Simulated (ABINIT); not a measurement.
# SiF4 (P1) in ABINIT: reference runs

Reference runs on SiF4: the cell as given.

Everything below comes from runs of ABINIT 10.8.3 (patched build). Logs are shortened: lines on timing, memory, paths and dates and some standing lists are left out, and cuts for length are marked. The log counts tension as positive stress, the text compression.

## Step 1: Starting point

The typed cell holds 10 atoms: a = 4.685 Å, b = 4.685 Å, c = 7.651 Å, α = 90.00°, β = 90.00°, γ = 109.47°.

## Step 2: Single point, PBE

run.abi

```
# Pseudopotentials
pp_dirpath "./"
pseudos "Si.GGA_PBE-JTH.xml, F.GGA_PBE-JTH.xml"

# Structure
acell 4.6851974345 4.6851974345 7.6508953724 Angstrom
rprim
    -0.5773502692     0.5773502692     0.5773502692
     0.5773502692    -0.5773502692     0.5773502692
     0.7071067812     0.7071067812     0.0000000000
ntypat 2
znucl 14 9
natom 10
typat 1 1 2 2 2 2 2 2 2 2
xcart
     2.7845274058     7.7798591830     2.5016381812
     2.7845274058     2.3698591830     2.5016381812
     0.9106381688     1.0143051840     0.9813604480
     3.6156381688     3.7193051840     3.6863604480
     0.9106381689    -0.8467348161     4.5303204480
     3.6156381688     1.8582651839     1.8253204480
     1.7545981688     1.8582651840     3.6863604480
     4.4595981688     4.5632651840     0.9813604480
     1.7545981688    -1.6906948160     1.8253204480
     1.7545981688     3.7193051840     1.8253204480 Angstrom
chkprim 0
chksymtnons 0
tolsym 1.0e-6

# Plane-wave basis
ecut 625.861884 eV
pawecutdg 45.0
pawxcdev 0
pawovlp -1

# k points
kptopt 1
ngkpt 6 6 4
nshiftk 1
shiftk 0.0 0.0 0.0

# Exchange and correlation
ixc 11

# Bands and occupations
nband 39
occopt 3
tsmear 0.00183747

# SCF cycle
nstep 100
tolvrs 1.0e-9

# Output
iomode 3
prtwf 0
prteig 0
prtebands 0
enunit 2
prtvol 2
prtden 1
prtvha 1
prtvclmb 1
prtpot 1
```

Potentials or basis: JTH PAW PBE v2.0.

Launch:

```bash
$ mpirun --bind-to none -np 4 abinit run.abi > log 2>&1
```

run.abo:

```text
.Version 10.8.3 of ABINIT
 Symmetries : the unit cell is not primitive
================================================================================
 Values of the parameters that define the memory need of the present run
     intxc =       0    ionmov =       0      iscf =      17    lmnmax =       8
     lnmax =       4     mgfft =      64  mpssoang =       2    mqgrid =    4366
     natom =      10  nloc_mem =       2    nspden =       1   nspinor =       1
    nsppol =       1      nsym =       2    n1xccc =       1    ntypat =       2
    occopt =       3   xclevel =       2
       mpw =        5653          nfft =      102400          nkpt =          76
Pmy_natom=         3
 PAW method is used; the additional fine FFT grid is defined by:
   mgfftf=        90    nfftf =    262440
================================================================================
================================================================================

--------------------------------------------------------------------------------
------------- Echo of variables that govern the present computation ------------
--------------------------------------------------------------------------------
 -outvars: echo values of preprocessed input variables --------
            acell      8.8537399970E+00  8.8537399970E+00  1.4458096872E+01 Bohr
              amu      2.80855000E+01  1.89984032E+01
          chkprim           0
      chksymtnons           0
             ecut      2.30000000E+01 Hartree
           enunit           2
              ixc          11
         kptrlatt        6    0    0      0    6    0      0    0    4
          kptrlen      5.31224400E+01
            natom          10
            nband          39
            ngfft          40      40      64
          ngfftdg          54      54      90
             nkpt          76
            nstep         100
             nsym           2
           ntypat           2
           occopt           3
        pawecutdg      4.50000000E+01 Hartree
          pawovlp     -1.0000000000E+00
         pawxcdev           0
        prtebands           0
           prteig           0
           prtpot           1
         prtvclmb           1
           prtvha           1
           prtvol           2
            prtwf           0
            rprim     -5.7735026920E-01  5.7735026920E-01  5.7735026920E-01
                       5.7735026920E-01 -5.7735026920E-01  5.7735026920E-01
                       7.0710678120E-01  7.0710678120E-01  0.0000000000E+00
           tolsym      1.00000000E-06
           tolvrs      1.00000000E-09
           tsmear      1.83747000E-03 Hartree
            typat      1  1  2  2  2  2  2  2  2  2
           useylm           1
           xangst      2.7845274058E+00  7.7798591831E+00  2.5016381812E+00
[... 2078 lines left out ...]
   Integrated=    6.4000E+01

--- !EnergyTerms
iteration_state     : {dtset: 1, }
comment             : Components of total free energy in Hartree
kinetic             :  8.07448732081212E+01
hartree             :  8.10483084594277E+01
xc                  : -3.20823565609526E+01
Ewald energy        : -1.09128530296711E+02
psp_core            :  3.30535659858018E+00
local_psp           : -2.36016479078618E+02
PAW spherical_terms :  9.13307236918842E+00
internal            : -2.02995755300964E+02
'-kT*entropy'       : -4.26838050620562E-14
total_energy        : -2.02995755300964E+02
total_energy_eV     : -5.52379590378918E+03
...

--- !EnergyTermsDC
iteration_state     : {dtset: 1, }
comment             : '"Double-counting" decomposition of free energy'
band_energy         : -2.56367874754046E+01
Ewald energy        : -1.09128530296711E+02
psp_core            :  3.30535659858018E+00
xc_dc               : -7.43514500446046E+01
PAW spherical_terms :  2.81566153147668E+00
internal            : -2.02995749686663E+02
'-kT*entropy'       : -4.26838050620562E-14
total_energy_dc     : -2.02995749686663E+02
total_energy_dc_eV  : -5.52379575101627E+03
...

--- !EnergyTermsWithPAWCore
iteration_state     : {dtset: 1, }
comment             : 'Components of total free energy, including PAW core contributions'
Total energy        : -1.37911461990760E+03
Total energy DC     : -1.37911461429330E+03
Total energy (eV)   : -3.75276205997850E+04
Total energy DC (eV): -3.75276204470121E+04
...

 Cartesian components of stress tensor (hartree/bohr^3)
  sigma(1 1)= -1.29465700E-03  sigma(3 2)= -7.67987188E-04
  sigma(2 2)= -1.08879894E-04  sigma(3 1)=  1.48267055E-03
  sigma(3 3)= -7.12185046E-04  sigma(2 1)=  1.01433047E-03

-Cartesian components of stress tensor (GPa)         [Pressure=  2.0749E+01 GPa]
- sigma(1 1)= -3.80901239E+01  sigma(3 2)= -2.25949631E+01
- sigma(2 2)= -3.20335709E+00  sigma(3 1)=  4.36216737E+01
- sigma(3 3)= -2.09532075E+01  sigma(2 1)=  2.98426328E+01

== END DATASET(S) ==============================================================
================================================================================

 -outvars: echo values of variables after computation  --------
            acell      8.8537399970E+00  8.8537399970E+00  1.4458096872E+01 Bohr
           etotal     -2.0299574969E+02
            fcart     -6.2525493980E-01  4.7653092782E-01  5.2874407222E-01
                      -6.2525493980E-01  4.7653092782E-01  5.2874407222E-01
                      -1.4647129064E-02 -4.7158885425E-02 -3.7539004519E-02
                      -1.4647129064E-02 -4.7158885425E-02 -3.7539004519E-02
                       5.6655562761E-01 -3.6417254088E-01 -4.6667707737E-01
                       5.6655562761E-01 -3.6417254088E-01 -4.6667707737E-01
                       3.1945465192E-02 -3.9653029478E-03 -3.8765205523E-02
                       3.1945465192E-02 -3.9653029478E-03 -3.8765205523E-02
                       4.1400976066E-02 -6.1234198569E-02  1.4237215197E-02
                       4.1400976066E-02 -6.1234198569E-02  1.4237215197E-02
            rprim     -5.7735026920E-01  5.7735026920E-01  5.7735026920E-01
                       5.7735026920E-01 -5.7735026920E-01  5.7735026920E-01
                       7.0710678120E-01  7.0710678120E-01  0.0000000000E+00
           strten     -1.2946569976E-03 -1.0887989447E-04 -7.1218504598E-04
                      -7.6798718759E-04  1.4826705542E-03  1.0143304733E-03
           xangst      2.7845274058E+00  7.7798591831E+00  2.5016381812E+00
                       2.7845274058E+00  2.3698591830E+00  2.5016381812E+00
                       9.1063816877E-01  1.0143051840E+00  9.8136044797E-01
                       3.6156381688E+00  3.7193051841E+00  3.6863604480E+00
                       9.1063816882E-01 -8.4673481607E-01  4.5303204480E+00
                       3.6156381689E+00  1.8582651840E+00  1.8253204480E+00
                       1.7545981688E+00  1.8582651840E+00  3.6863604480E+00
                       4.4595981688E+00  4.5632651841E+00  9.8136044797E-01
                       1.7545981688E+00 -1.6906948160E+00  1.8253204480E+00
                       1.7545981688E+00  3.7193051841E+00  1.8253204480E+00
             xred      9.2408577999E-01  7.3425000669E-04  9.7637583999E-01
                       4.2408577999E-01  5.0073425001E-01  4.7637583999E-01
                       1.9097855001E-01  1.7181643998E-01  1.7790604000E-01
                       6.9097855001E-01  6.7181643998E-01  6.7790604000E-01
                       6.7497855000E-01  9.9981643999E-01  5.9060399953E-03
                       1.7497855000E-01  4.9981643999E-01  5.0590604000E-01
                       6.9097855001E-01  6.7181643998E-01  3.3390604000E-01
                       1.9097855001E-01  1.7181643998E-01  8.3390604000E-01
                       1.8978550018E-02  6.5581643998E-01  5.9060399999E-03
                       5.1897855002E-01  1.5581643998E-01  5.0590604000E-01
 Calculation completed.
```

Run time: 4.2 min. Hardware: 4 MPI ranks of Arm Neoverse V1, shared host; peak memory 0.92 GiB.

Results:

| Item | Value |
| --- | --- |
| Free energy | -5523.7958 eV |
| Pressure | 20.7 GPa |
| Largest force | 48.718 eV/Å |
| Band gap on the k mesh | 4.57 eV |

Forces in eV/Å, atoms in the order of the input:
```
Si  -32.152  24.504  27.189
Si  -32.152  24.504  27.189
F    -0.753  -2.425  -1.930
F    -0.753  -2.425  -1.930
F    29.133 -18.727 -23.997
F    29.133 -18.727 -23.997
F     1.643  -0.204  -1.993
F     1.643  -0.204  -1.993
F     2.129  -3.149   0.732
F     2.129  -3.149   0.732
```

Stress tensor (GPa, compression positive):
```
 38.09 -29.84 -43.62
-29.84   3.20  22.59
-43.62  22.59  20.95
```

Caveat: the atomic spheres overlap; so large a pressure means that the cell lies far from this level's equilibrium, or that cutoff or potentials fall short; forces of over 1 eV/Å show positions far from the minimum, so gaps and moduli don't describe the material at rest. A k mesh can miss the band edges.

## Step 3: Single point, PBE

run.py

```python
import json, os
import numpy as np
from ase.units import GPa
from ase.calculators.abinit import Abinit, AbinitProfile
from ase import Atoms

atoms = Atoms(['Si', 'Si', 'F', 'F', 'F', 'F', 'F', 'F', 'F', 'F'],
              cell=[[-2.705, 2.705, 2.705], [2.705, -2.705, 2.705], [5.41, 5.41, 0.0]],
              scaled_positions=[[0.92408578, 0.00073425, 0.97637584], [0.42408578, 0.50073425, 0.47637584], [0.19097855, 0.17181644, 0.17790604], [0.69097855, 0.67181644, 0.67790604], [0.67497855, 0.99981644, 0.00590604], [0.17497855, 0.49981644, 0.50590604], [0.69097855, 0.67181644, 0.33390604], [0.19097855, 0.17181644, 0.83390604], [0.01897855, 0.65581644, 0.00590604], [0.51897855, 0.15581644, 0.50590604]],
              pbc=True)

profile = AbinitProfile(command='mpirun --bind-to none -np 4 abinit', pp_paths=[os.path.abspath('pseudos')])
params = dict(
    pps='pawxml', xc='PBE',
    chksymtnons=0,
    tolsym=1e-06,
    ecut=625.8619,
    pawecutdg=1224.5124,
    pawxcdev=0,
    pawovlp=-1,
    kptopt=1,
    ngkpt=[6, 6, 4],
    nshiftk=1,
    shiftk=[0.0, 0.0, 0.0],
    ixc=11,
    nband=39,
    occopt=3,
    tsmear=0.05,
    nstep=100,
    tolvrs=1e-09,
    prtwf=0,
    prtden=0,
)

atoms.calc = Abinit(profile=profile, directory='run', **params)
energy = atoms.get_potential_energy()
forces = atoms.get_forces()
stress = atoms.get_stress()
print(f'energy {energy:.6f} eV')
print('forces (eV/A)')
print(np.round(forces, 5))
print('stress (GPa, Voigt, tension positive)', np.round(stress / GPa, 4))
json.dump(dict(energy=energy, forces=forces.tolist(), stress=stress.tolist(), cell=atoms.cell.tolist(), frac=atoms.get_scaled_positions(wrap=False).tolist()), open('results.json', 'w'))
```

Potentials or basis: JTH PAW PBE v2.0.

Launch:

```bash
$ python run.py
```

The log of the run:

```text
energy -5523.795904 eV
forces (eV/A)
[[-32.1519   24.50421  27.18911]
 [-32.1519   24.50421  27.18911]
 [ -0.75319  -2.42501  -1.93033]
 [ -0.75319  -2.42501  -1.93033]
 [ 29.13346 -18.7265  -23.9975 ]
 [ 29.13346 -18.7265  -23.9975 ]
 [  1.6427   -0.2039   -1.99339]
 [  1.6427   -0.2039   -1.99339]
 [  2.12892  -3.14879   0.73211]
 [  2.12892  -3.14879   0.73211]]
stress (GPa, Voigt, tension positive) [-38.0901  -3.2034 -20.9532 -22.595   43.6217  29.8426]
```

abinit.in:

```text
chksymtnons 0
ecut 625.8619 eV
ixc 11
kptopt 1
natom 10
nband 39
ngkpt
6 6 4
nshiftk 1
nsppol 1
nstep 100
occopt 3
pawecutdg 1224.5124 eV
pawovlp -1
pawxcdev 0
prtden 0
prtwf 0
shiftk
0.0 0.0 0.0
tolsym 1e-06
tolvrs 1e-09
tsmear 0.05 eV
#Definition of the unit cell
acell
1.00000000000000 1.00000000000000 1.00000000000000 Angstrom
rprim
-2.70500000000000 2.70500000000000 2.70500000000000
2.70500000000000 -2.70500000000000 2.70500000000000
5.41000000000000 5.41000000000000 0.00000000000000
chkprim 0 # Allow non-primitive cells
#Definition of the atom types
ntypat 2
znucl 9 14
#Enumerate different atomic species
typat
 2 2 1 1 1 1 1 1 1 1
pseudos "./pseudos/F.GGA_PBE-JTH.xml,
./pseudos/Si.GGA_PBE-JTH.xml"
#Definition of the atoms
xcart
5.26199418675470 14.70180315354193 4.72741102831033
5.26199418675470 4.47838481276414 4.72741102831033
1.72085673886015 1.91675900568215 1.85450247735415
6.83256590924904 7.02846817607104 6.96621164774304
1.72085673886015 -1.60009690354541 8.56106490890437
6.83256590924904 3.51161226684348 3.44935573851548
3.31571000002148 3.51161226684348 6.96621164774304
8.42741917041037 8.62332143723237 1.85450247735415
3.31571000002148 -3.19495016470674 3.44935573851548
3.31571000002148 7.02846817607104 3.44935573851548
chkexit 1 # abinit.exit file in the running directory terminates after the current SCF
```

abinit.abo:

```text
.Version 10.8.3 of ABINIT
 Symmetries : the unit cell is not primitive
================================================================================
 Values of the parameters that define the memory need of the present run
     intxc =       0    ionmov =       0      iscf =      17    lmnmax =       8
[... 396 lines left out ...]
                       6.7497854999E-01  9.9981643996E-01  5.9060399998E-03
                       1.7497854999E-01  4.9981643996E-01  5.0590604000E-01
                       6.9097854999E-01  6.7181643997E-01  3.3390603999E-01
                       1.9097854999E-01  1.7181643997E-01  8.3390603999E-01
                       1.8978549999E-02  6.5581643998E-01  5.9060399998E-03
                       5.1897855000E-01  1.5581643998E-01  5.0590604000E-01
 Calculation completed.
```

Wall time 4.3 min (4 threads of Arm Neoverse V1, shared host); peak memory 0.88 GiB.

What came out:

* Free energy: -5523.7958 eV
* Pressure: 20.7 GPa
* Largest force: 48.718 eV/Å
* Band gap on the k mesh: 4.57 eV

Forces in eV/Å, atoms in the order of the input:
```
Si  -32.152  24.504  27.189
Si  -32.152  24.504  27.189
F    -0.753  -2.425  -1.930
F    -0.753  -2.425  -1.930
F    29.133 -18.727 -23.997
F    29.133 -18.727 -23.997
F     1.643  -0.204  -1.993
F     1.643  -0.204  -1.993
F     2.129  -3.149   0.732
F     2.129  -3.149   0.732
```

Stress tensor (GPa, compression positive):
```
 38.09 -29.84 -43.62
-29.84   3.20  22.59
-43.62  22.59  20.95
```

Caveat: the atomic spheres overlap; so large a pressure means that the cell lies far from this level's equilibrium, or that cutoff or potentials fall short; forces of over 1 eV/Å show positions far from the minimum, so gaps and moduli don't describe the material at rest.
